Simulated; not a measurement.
**GaP: γ-surface**

Level of theory: DFT PBE, scalar-relativistic, plane waves, PAW. The runs took a 420 eV cutoff, a Γ-centred 8×8×3 mesh and Gaussian smearing (0.05 eV). No spin polarisation. Energies are free energies at this smearing, counted from the undisturbed cell; pressure is positive in compression.

The starting cell (as given, not relaxed at this level; it stands at 2.5 GPa):

```
CELL_PARAMETERS angstrom
2.72525 -2.72525 0.00000
2.72525 0.00000 -2.72525
5.45050 5.45050 5.45050
ATOMIC_POSITIONS crystal
Ga 0.66667 0.66667 0.12503
Ga 0.00000 0.00000 0.79170
Ga 0.33333 0.33333 0.45837
P 0.66667 0.66667 0.87503
P 0.00000 0.00000 0.54170
P 0.33333 0.33333 0.20837
```

Vector c is tilted by p·a + q·b with the atoms' Cartesian places fixed: one unrelaxed fault a cell on a (1 -1 1) plane of area 12.86 Å². Points are written (p, q).

p was sampled at 0.000, 0.167, 0.333, 0.500, 0.667, 0.833 and q at 0.000, 0.167, 0.333, 0.500, 0.667, 0.833.

Task: Where on the computed points is the energy highest, and how high?

Result: At (0.333, 0.333): 1954 mJ/m².

Task: Away from (0, 0), which computed point is lowest?

Result: (0.000, 0.167), (0.000, 0.833), (0.167, 0.000), (0.167, 0.833), (0.833, 0.000), (0.833, 0.167): 241 mJ/m².

The map, in mJ/m²:

```
p \ q  0.000  0.167  0.333  0.500  0.667  0.833
0.000      0    241    929   1407    929    241
0.167    241    784   1559   1559    784    241
0.333    929   1559   1954   1559    929    667
0.500   1407   1559   1559   1407   1240   1240
0.667    929    784    929   1240   1401   1240
0.833    241    241    667   1240   1240    667
```

Cost: 10 runs of about 7.8 core-minutes in all, on Arm Neoverse V1 (shared hosts).